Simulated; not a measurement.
# MgO2 (Pa-3) in the unnamed code: further runs

The runs below take MgO2 through band structure, with PBE.

Program: the unnamed code. These are calculated values, not measurements. Logs are shortened: lines on timing, memory, paths and dates and some standing lists are left out, and cuts for length are marked.

### 1 The structure

It takes space group Pa-3 (No. 205, cubic). The conventional cell has a = 4.829 Å, b = 4.829 Å, c = 4.829 Å, α = 90.00°, β = 90.00°, γ = 90.00°. Mg (site symmetry -3) is surrounded by 6 O at 2.07 Å. O (site symmetry 3) is surrounded by 1 O at 1.50 Å.

The cell is a database's computed one.

### 2 Band structure, PBE

File input.yaml:

```yaml
crystal:
  lattice:
    - [4.82861247, 0.0, 0.0]
    - [0.0, 4.82861247, 0.0]
    - [0.0, 0.0, 4.82861247]
  atoms:
    - { symbol: Mg, position: [0.0, 0.0, 0.0] }
    - { symbol: Mg, position: [0.5, 0.0, 0.5] }
    - { symbol: Mg, position: [0.5, 0.5, 0.0] }
    - { symbol: Mg, position: [0.0, 0.5, 0.5] }
    - { symbol: O, position: [0.58942444, 0.91057556, 0.08942444] }
    - { symbol: O, position: [0.91057556, 0.08942444, 0.58942444] }
    - { symbol: O, position: [0.08942444, 0.58942444, 0.91057556] }
    - { symbol: O, position: [0.41057556, 0.41057556, 0.41057556] }
    - { symbol: O, position: [0.58942444, 0.58942444, 0.58942444] }
    - { symbol: O, position: [0.91057556, 0.41057556, 0.08942444] }
    - { symbol: O, position: [0.08942444, 0.91057556, 0.41057556] }
    - { symbol: O, position: [0.41057556, 0.08942444, 0.91057556] }
hamiltonian:
  xc: pbe
  pseudopotentials: { kind: paw, source: jth }
kpoints:
  mp_grid: { grid: [6, 6, 6] }
  band_path:
    path:
      - [[0.0, 0.0, 0.0], [0.0, 0.5, 0.0], [0.5, 0.5, 0.0], [0.0, 0.0, 0.0], [0.5, 0.5, 0.5], [0.0, 0.5, 0.0]]
      - [[0.5, 0.5, 0.0], [0.5, 0.5, 0.5]]
    npoints: 10
scf:
  occupations: { method: fermi_dirac, width: 0.05 }
  n_extra_bands: 30
output:
  forces: true
  stress: true
  eigenvalues: true
  fatbands: false
```

Potentials or basis: JTH PAW.

On the command line:

```bash
dft run input.yaml --threads 2 --pin off --max-ram 5120MiB --backend cpu --events-out ev --progress --plain --runs-dir out
```

What it wrote:

```text
Warning: the checks of this Mg dataset prove no rule for summing its radial tables, as where they were carried onto another mesh than they were made on, and Gregory's rule is taken, under which a leading mesh point left out moves its sums only by what lay on the interval it spanned. That does not make them correct, and they differ from Quantum ESPRESSO's on this file; a re-export a fraction of a mesh step off can move them. hamiltonian.pseudopotentials.radial_quadrature: simpson_from_first_knot sums it by `pw.x`'s rule; on a PAW file no value gives `pw.x`'s numbers. What more to know: hamiltonian.pseudopotentials.radial_quadrature, in the input reference
Warning: the checks of this O dataset prove no rule for summing its radial tables, as where they were carried onto another mesh than they were made on, and Gregory's rule is taken, under which a leading mesh point left out moves its sums only by what lay on the interval it spanned. That does not make them correct, and they differ from Quantum ESPRESSO's on this file; a re-export a fraction of a mesh step off can move them. hamiltonian.pseudopotentials.radial_quadrature: simpson_from_first_knot sums it by `pw.x`'s rule; on a PAW file no value gives `pw.x`'s numbers. What more to know: hamiltonian.pseudopotentials.radial_quadrature, in the input reference
Warning: RAYON_NUM_THREADS=2 ignored (pool sized by the plan → 2); use --threads N
scf.n_extra_bands = 30 over 44 filled bands (N_el = 88.0): the run solves 74 bands
Engine: dft, x86_64-unknown-linux-gnu
Pseudopotentials: kind: paw
Pseudopotential: Mg, paw, valence charge 10, recommended cutoff 900 eV (normal), Mg.paw
Pseudopotential: O, paw, valence charge 6, recommended cutoff 1380 eV (normal), O.paw
Functional definition: PBE
  parameter kappa = 0.804
  parameter beta = 0.06672455060314922
  exchange = pbe_x(kappa = kappa, mu = beta*pi^2/3)
  correlation = pbe_c(beta = beta)
Crystal: 12 atoms, lattice volume = 112.582 Å³
Basis set: ecut = 1380 eV, 13133 PW (Γ), exchange–correlation on 120×120×120 points (8 copies of the dense FFT grid, shifted against one another)
Bands: 74, of which v1, the nominal top of the filled ones, is band 44 counted from 1 (43 counted from 0)
Symmetry: 24 space group operations
Space group: Pa-3 (ITA 205), of the structure as read, at distance tolerance 4.8e-5 Å
k-points: 24 of 216
Non-local potential: Mg, projectors of the file, l = 0: 2, l = 1: 2
Non-local potential: O, projectors of the file, l = 0: 2, l = 1: 2
PAW form: soft (Blöchl's): semilocal exchange-correlation on the pseudo side does not see the compensation charge
PAW one-centre angular grid: Mg, 110 points (default); XC on 64 Gauss nodes
PAW one-centre angular grid: O, 110 points (default); XC on 64 Gauss nodes
Initial density: superposition of atomic densities (chi_scale 0.1, normalization cell, long waves kept (reshape's long-wave potential 0.00 eV rms))
Initial wavefunctions: pseudopotential atomic-orbital guess
Functional: x = pbe(κ = 0.804, μ = 0.2195149727645171), c = pbe(β = 0.06672455060314922)
SCF iter   1: F=—  HF=-12239.953518 eV  |F-HF|=—  |Δ(HF+E_count)|=         —  Δρ=1.34e-1  dr2=1.14e1  ethr=3.10e-3  ⟨swp⟩=6.3  Hψ=8733  notcnv=0  defer=307
preconditioner: auto → Resta (q_TF=auto, 2.619 Å⁻¹)  ε∞=2.7  [insulator: Δε(μ)=4.536 eV  Ē_g=19.803 eV  σ=0.050 eV  W_gap=1.00  n_scr=32 (ndim 8)  ℏωp=26.2 eV  f_vac=0.000  D(μ)=0.00/eV (n_scr^D=0)  ε∞_Penn≈2.7]
SCF iter   2: F=—  HF=-12236.267007 eV  |F-HF|=—  |Δ(HF+E_count)|=    3.69e0  Δρ=6.82e-2  dr2=2.98e0  ethr=3.10e-3  ⟨swp⟩=3.2  Hψ=3217  notcnv=0  defer=620
SCF iter   3: F=—  HF=-12235.154851 eV  |F-HF|=—  |Δ(HF+E_count)|=    1.11e0  Δρ=7.28e-3  dr2=6.51e-2  ethr=3.10e-3  ⟨swp⟩=2.8  Hψ=1960  notcnv=0  defer=620
SCF iter   4: F=—  HF=-12235.141200 eV  |F-HF|=—  |Δ(HF+E_count)|=   1.37e-2  Δρ=1.51e-3  dr2=2.45e-3  ethr=7.40e-5  ⟨swp⟩=2.5  Hψ=2689  notcnv=0  defer=620
SCF iter   5: F=—  HF=-12235.141998 eV  |F-HF|=—  |Δ(HF+E_count)|=   7.98e-4  Δρ=3.70e-4  dr2=6.46e-5  ethr=2.79e-6  ⟨swp⟩=2.0  Hψ=2212  notcnv=0  defer=620
SCF iter   6: F=—  HF=-12235.141815 eV  |F-HF|=—  |Δ(HF+E_count)|=   1.83e-4  Δρ=8.17e-5  dr2=5.88e-6  ethr=7.34e-8  ⟨swp⟩=2.0  Hψ=2259  notcnv=0  defer=620
SCF iter   7: F=—  HF=-12235.141819 eV  |F-HF|=—  |Δ(HF+E_count)|=   4.11e-6  Δρ=1.58e-5  dr2=1.56e-7  ethr=6.68e-9  ⟨swp⟩=2.8  Hψ=2148  notcnv=0  defer=620
SCF iter   8: F=-12235.141819 eV  HF=-12235.141819 eV  |F-HF|=2.90e-9  |Δ(HF+E_count)|=   2.01e-7  Δρ=2.19e-6  dr2=2.99e-9  ethr=1.14e-10  ⟨swp⟩=12.7  Hψ=11325  notcnv=0
SCF 1 converged in 8 iterations: F = -12235.141819 eV  dr2 = 2.99e-9
NSCF: frozen V_eff on 62 k-points
SCF converged after 8 iterations
Free energy (F): -12235.141819 eV
Harris-Foulkes:  -12235.141819 eV  (|F-HF|=2.90e-9)
Internal energy: -12235.141819 eV  (E = F + TS)
E sigma→0 (E₀):  -12235.141819 eV
Fermi energy:    9.571086 eV
--- Per-component energies (eV) ---
  E_band       = -1261.685616
  E_kinetic    = 2044.296530
  E_local      = -6765.379219  (includes V_loc(G=0)·N_el)
  E_nonlocal   = -870.285595
  E_hartree    = 2128.530136
  E_xc         = -780.784745
  E_vxc        = -1013.860868  (∫ρ·V_xc dr)
  E_paw        = -1673.964150  (= ΣΔE_a)
  E_vpaw       = 1086.480716  (= ΣTr[D̂ρ^β])
  E_aug_tail   = 0.000005  (compensation charges beyond the density's cutoff)
  E_ewald      = -6317.554781
  E_smearing   = -0.000000  (= −TS)
  E_closure    = 0.000000  (closes the sum)
  Σ components = -12235.141819   (vs F -12235.141819, Δ=0.00e0)
--- Forces (eV/Å), atoms counted from 1 ---
  atom   1  Mg     0.00000000    -0.00000000    -0.00000000
  atom   2  Mg     0.00000000    -0.00000000     0.00000000
  atom   3  Mg     0.00000000    -0.00000000    -0.00000000
  atom   4  Mg     0.00000000    -0.00000000     0.00000000
  atom   5  O     -0.08545379     0.08545379    -0.08545379
  atom   6  O      0.08545379    -0.08545379    -0.08545379
  atom   7  O     -0.08545379    -0.08545379     0.08545379
  atom   8  O      0.08545379     0.08545379     0.08545379
  atom   9  O     -0.08545379    -0.08545379    -0.08545379
  atom  10  O      0.08545379     0.08545379    -0.08545379
  atom  11  O     -0.08545379     0.08545379     0.08545379
  atom  12  O      0.08545379    -0.08545379     0.08545379
  max |Σ_I F_I| component: 2.78e-17 eV/Å
--- Stress (GPa, compression-positive) ---
        5.589387       0.000000       0.000000
        0.000000       5.589387       0.000000
        0.000000       0.000000       5.589387
  P = ⅓ Tr σ = 5.5894 GPa (55.894 kbar)
--- Band table (eV; the first three rows and the last of 24) ---
  k-point 0: bands = ["-65.0172", "-65.0154", "-65.0154", "-65.0154", "-31.7915", "-31.7915", "-31.7915", "-31.7838", "-31.7789", "-31.7789", "-31.7789", "-31.7766", "-31.7766", "-31.7704", "-31.7704", "-31.7704", "-13.5000", "-12.7007", "-12.7007", "-12.7007", "-7.1009", "-7.1009", "-7.1009", "-6.6805", "1.7542", "2.1269", "2.1269", "2.1269", "2.4907", "2.4907", "2.4907", "3.3949", "3.3949", "4.3972", "4.3972", "4.3972", "5.6761", "5.6761", "5.6761", "7.1261", "7.1261", "7.1261", "7.6141", "7.6141", "12.1968", "12.2097", "12.2097", "12.2097", "14.2025", "18.6242", "18.6242", "18.6242", "19.4314", "19.4314", "19.4314", "20.2402", "20.2402", "20.2402", "22.1257", "22.1257", "22.2865", "22.3297", "22.3297", "22.3297", "22.3582", "22.3582", "22.3582", "25.1893", "25.1893", "25.1893", "28.1898", "29.7189", "29.7189", "30.6536"]
  k-point 1: bands = ["-65.0170", "-65.0155", "-65.0154", "-65.0154", "-31.7907", "-31.7907", "-31.7903", "-31.7837", "-31.7797", "-31.7791", "-31.7783", "-31.7773", "-31.7764", "-31.7719", "-31.7710", "-31.7709", "-13.4471", "-12.7545", "-12.6944", "-12.6943", "-7.1014", "-7.0997", "-7.0826", "-6.7195", "1.6165", "1.7617", "1.9838", "2.0650", "2.6398", "2.6490", "2.9414", "3.2557", "3.4757", "4.2077", "4.2503", "4.4000", "5.8288", "5.9019", "5.9333", "7.1023", "7.1172", "7.2025", "7.5244", "7.6065", "11.9646", "12.0987", "12.1682", "12.1746", "14.6288", "18.3597", "18.5710", "18.6687", "19.2161", "19.3128", "19.4992", "20.2073", "20.3847", "20.6312", "21.3096", "21.3234", "22.0291", "22.2092", "22.3811", "22.3905", "22.6863", "23.0615", "23.7712", "24.5936", "25.3711", "25.3890", "28.2166", "28.2820", "29.7575", "29.9721"]
  k-point 2: bands = ["-65.0167", "-65.0158", "-65.0154", "-65.0154", "-31.7884", "-31.7883", "-31.7867", "-31.7838", "-31.7820", "-31.7795", "-31.7789", "-31.7771", "-31.7758", "-31.7756", "-31.7725", "-31.7723", "-13.3019", "-12.9015", "-12.6816", "-12.6815", "-7.1010", "-7.0981", "-7.0261", "-6.8177", "1.4010", "1.4294", "1.8398", "1.9353", "2.8361", "2.9551", "3.0411", "3.4515", "3.6243", "3.9222", "3.9580", "4.3381", "6.2324", "6.3523", "6.3928", "7.0234", "7.0446", "7.2316", "7.3590", "7.5733", "11.6671", "11.8488", "12.0926", "12.1174", "15.5035", "17.5033", "18.4174", "18.5500", "19.1407", "19.5960", "19.8132", "20.1046", "20.3399", "20.6967", "20.7430", "21.2700", "21.6501", "22.4489", "22.5421", "22.7693", "23.1237", "23.2188", "23.4144", "25.4469", "26.0302", "26.0953", "26.1375", "28.5312", "28.5589", "28.8613"]
  k-point 23: bands = ["-65.0158", "-65.0158", "-65.0158", "-65.0158", "-31.7952", "-31.7952", "-31.7952", "-31.7952", "-31.7741", "-31.7741", "-31.7741", "-31.7741", "-31.7722", "-31.7722", "-31.7722", "-31.7722", "-12.8344", "-12.8344", "-12.8344", "-12.8344", "-7.1518", "-7.1518", "-7.1518", "-7.1518", "2.1281", "2.1281", "2.1281", "2.1281", "2.2393", "2.2393", "2.2393", "2.2393", "4.3268", "4.3268", "4.3268", "4.3268", "6.8899", "6.8899", "6.8899", "6.8899", "7.0601", "7.0601", "7.0601", "7.0601", "12.1395", "12.1395", "12.1395", "12.1395", "17.1656", "17.1656", "17.1656", "17.1656", "19.0499", "19.0499", "19.0499", "19.0499", "22.7032", "22.7032", "22.7032", "22.7032", "23.0189", "23.0189", "23.0189", "23.0189", "23.3632", "23.3632", "23.3632", "23.3632", "23.6892", "23.6892", "23.6892", "23.6892", "28.7890", "28.7890"]
```

Wall time 28 s (2 threads of Intel Xeon 6975P-C (Granite Rapids), shared host); peak memory 1.7 GiB.

What came out:

```
Free energy             : -12235.1418 eV
Pressure                : 5.6 GPa
Largest force           : 0.148 eV/Å
Band gap on the k mesh  : 3.97 eV, indirect (least direct gap 4.09 eV)
Band gap along the path : 3.96 eV, indirect (least direct gap 4.07 eV)
```

Forces in eV/Å, atoms in the order of the input:
```
Mg   0.000  0.000  0.000
Mg   0.000  0.000  0.000
Mg   0.000  0.000  0.000
Mg   0.000  0.000  0.000
O   -0.085  0.085 -0.085
O    0.085 -0.085 -0.085
O   -0.085 -0.085  0.085
O    0.085  0.085  0.085
O   -0.085 -0.085 -0.085
O    0.085  0.085 -0.085
O   -0.085  0.085  0.085
O    0.085 -0.085  0.085
```

Levels at the corners of the path, in eV from the valence-band top:
```csv
point,band 42,band 43,band 44,band 45,band 46,band 47
Γ,-0.49,0.00,0.00,4.58,4.60,4.60
X,-0.71,-0.12,-0.12,4.03,4.03,4.46
M,-0.48,-0.48,-0.48,4.24,4.24,4.24
Γ,-0.49,0.00,0.00,4.58,4.60,4.60
R,-0.55,-0.55,-0.55,4.53,4.53,4.53
X,-0.71,-0.12,-0.12,4.03,4.03,4.46
M,-0.48,-0.48,-0.48,4.24,4.24,4.24
R,-0.55,-0.55,-0.55,4.53,4.53,4.53
```

PBE gaps usually lie below the measured ones, often by a third to a half.

### 3 Band structure, PBE

input.yaml, as its differences from that of step 2:

```diff
@@ -20,3 +20,3 @@
   xc: pbe
-  pseudopotentials: { kind: paw, source: jth }
+  pseudopotentials: { kind: paw }
 kpoints:
```

Potentials or basis: unnamed-code PAW.

On the command line:

```bash
dft run input.yaml --threads 4 --pin off --max-ram 11264MiB --backend cpu --events-out ev --progress --plain --runs-dir out
```

Run time: 2 s. Hardware: 4 threads of AMD EPYC 9R45 (Zen 5), shared host; peak memory 0.64 GiB.

It converged, with:

| Property | Result |
| --- | --- |
| Free energy | -12235.0019 eV |
| Pressure | 5.6 GPa |
| Largest force | 0.081 eV/Å |
| Band gap on the k mesh | 3.98 eV, indirect (least direct gap 4.11 eV) |
| Band gap along the path | 3.97 eV, indirect (least direct gap 4.09 eV) |

Forces in eV/Å, atoms in the order of the input:
```
Mg   0.000  0.000  0.000
Mg   0.000  0.000  0.000
Mg   0.000  0.000  0.000
Mg   0.000  0.000  0.000
O   -0.047  0.047 -0.047
O    0.047 -0.047 -0.047
O   -0.047 -0.047  0.047
O    0.047  0.047  0.047
O   -0.047 -0.047 -0.047
O    0.047  0.047 -0.047
O   -0.047  0.047  0.047
O    0.047 -0.047  0.047
```

Levels at the corners of the path, in eV from the valence-band top:
```csv
point,band 41,band 42,band 43,band 44,band 45,band 46,band 47,band 48
Γ,-0.49,-0.49,0.00,0.00,4.60,4.61,4.61,4.61
X,-0.71,-0.71,-0.12,-0.12,4.04,4.04,4.47,4.47
M,-0.48,-0.48,-0.48,-0.48,4.25,4.25,4.25,4.25
Γ,-0.49,-0.49,0.00,0.00,4.60,4.61,4.61,4.61
R,-0.55,-0.55,-0.55,-0.55,4.54,4.54,4.54,4.54
X,-0.71,-0.71,-0.12,-0.12,4.04,4.04,4.47,4.47
M,-0.48,-0.48,-0.48,-0.48,4.25,4.25,4.25,4.25
R,-0.55,-0.55,-0.55,-0.55,4.54,4.54,4.54,4.54
```

Caveat: the pressure holds a Pulay correction of +0.9 GPa for the finite cutoff.
